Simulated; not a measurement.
# NbRh3: all-electron results

```
Nb Rh
1.0
     3.85700    0.00000    0.00000
     0.00000    3.85700    0.00000
     0.00000    0.00000    3.85700
Nb Rh
1 3
Direct
  0.00000 0.00000 0.00000
  0.00000 0.50000 0.50000
  0.50000 0.00000 0.50000
  0.50000 0.50000 0.00000
```

Atoms are numbered in the order listed.

The geometry is COD entry 1539040, unchecked; take it as a test cell.

Methods: DFT, LDA, all-electron LAPW, scalar-relativistic; DFT, LDA, PAW with the program's default frozen-core files, scalar-relativistic.

For LAPW: a Γ-centred 9×9×9 k mesh, Fermi–Dirac smearing of 0.05 eV, basis error target 0.5 meV/atom, no spin polarisation. PAW takes a cutoff of 420 eV at this cell (files made with PBE, cores remade for this functional). The runs share mesh, smearing and spin set-up. Values come from LAPW unless marked.

```yaml
Bader_charges_from_the_PAW_run: Nb1 +1.37, Rh2 -0.46 e
Pressure_at_this_cell: -8.01 GPa
Löwdin_charges_with_0.34_e_of_the_cell_spilling_out_of_the_atomic_basis_so_their_sizes_and_signs_hang_on_that_basis: Nb1 0.07, Rh2 0.09 e
Volume_per_atom: 14.34 Å³
```

(1) Give the computed value. Band gap.

(2) Density of states at the Fermi level (0.2 eV bin): what does the calculation give?

Results:

(1) none: bands cross the Fermi level, a metal.

(2) 2.12 states/eV per cell.

Time and hardware: of two timed runs behind this (inputs of 4 atoms), the shorter took 23 s of wall time and the longer 2 min, on one thread of Arm Neoverse V2. Launch command: `dft run input.yaml --threads 1 --pin off --max-ram 4096MiB --backend cpu --events-out ev --progress --plain --runs-dir out`. The hosts were shared, so the times are rough. The program was a development build.
